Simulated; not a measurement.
## AlGaN$_{2}$ (P3m1), a film clamped to a substrate

Theory: DFT r2SCAN, scalar-relativistic, plane waves, PAW. Cutoff 500 eV, Γ-centred 12×12×6 k-points, Gaussian smearing of 0.05 eV. No spin polarisation. Energies are free energies at this smearing, counted from the undisturbed cell; pressure is positive in compression.

The starting cell (as given, not relaxed at this level; it stands at -0.4 GPa, and it needn't be the usual structure):

```xyz
4
Lattice="3.1453 0.0000 0.0000 -1.5726 2.7239 0.0000 0.0000 0.0000 5.0969" Properties=species:S:1:pos:R:3 pbc="T T T"
Al    3.1453    0.0000    5.0931
Ga    1.5726    0.9080    2.5340
N     1.5726    0.9080    0.5699
N     3.1453    0.0000    3.2017
```

The cell (4 atoms, V0 = 43.67 Å³) is strained by p along both x and y and by q along z, fractional coordinates fixed. τp = (1/V0) ∂E/∂p = (σxx + σyy)(1 + p)(1 + q) and τq = (1/V0) ∂E/∂q = σzz(1 + p)², with tension positive.

```
     p q  ΔE (meV/atom)  τp (GPa)  τq (GPa)
 0.000   0.000           0.00      0.88      0.33
-0.015   0.000           7.92    -16.77     -1.67
 0.015   0.000           8.98     16.34      2.21
 0.000  -0.015           3.41     -1.13     -7.15
 0.000   0.015           3.79      2.75      6.95
```

**Question.** Get the second derivatives of the energy density.

**Answer.** Central differences give A = ∂τp/∂p = 1104 GPa (C11 + C22 + 2 C12), C = ∂τq/∂q = 470 GPa (C33) and the cross term B = ∂τq/∂p = 129 GPa (C13 + C23); ∂τp/∂q = 129 GPa must equal B, and any difference shows higher-order terms. The ions are clamped.

**Question.** A film of this crystal grows with z along the normal on a substrate that imposes p. How does its thickness respond, and what does the misfit cost?

**Answer.** Count p and q from the stress-free cell. A free surface needs τq = 0, so q = −(B/C) p = -0.28 p. The energy density left is (A − B²/C) p²/2 = M p², with the biaxial modulus M = 534 GPa; a misfit of 1 % costs 3.64 meV/atom, against 3.76 meV/atom if the thickness were held.

At p = -0.030 the energies along q are 59.1 (q = -0.030), 42.9 (q = -0.015), 35.1 (q = 0.000), 34.8 (q = 0.015), 41.1 (q = 0.030) meV/atom.

**Question.** Does the linear rule hold at this misfit?

**Answer.** A parabola through the lowest point and its neighbours has its minimum at q = 0.008, 34.1 meV/atom. With the stress left in the starting cell, τp0 and τq0, linear elasticity gives q = −(τq0 + Bp)/C = 0.008 and E = V0(τp0 p + τq0 q + Ap²/2 + Bpq + Cq²/2)/N = 31.1 meV/atom. The two agree within a tenth in energy.

Forces appear on the atoms along this scan, and letting them relax would lower the energy and soften the response.

Cost: 25 runs of about 6.9 core-minutes in all, on Arm Neoverse V2 (shared hosts).

The film stores nearly all its misfit energy in the plane: freeing the thickness lowers the cost of a 1 % misfit only from 3.76 to 3.64 meV/atom, because the coupling B is small beside A and C. That weak coupling is largely a product of the fixed fractional coordinates. In a tetrahedral, wurtzite-like nitride, bending bond angles is easier than stretching the partly ionic, strongly covalent metal–nitrogen bonds, and internal shifts of the nitrogen sublattice along z let the angles take up strain. Such shifts normally raise C13 and lower C33, so the ratio of -0.28 probably understates the thickness response of a real film considerably, even though the lattice as a whole becomes softer.

At the larger compression the linear rule places the thickness well but gives 31.1 instead of 34.1 meV/atom. The shortfall suggests anharmonic stiffening, as short-range repulsion steepens when the bonds are compressed. The same correction shouldn't be carried over to tensile misfit, where the cubic terms change sign.
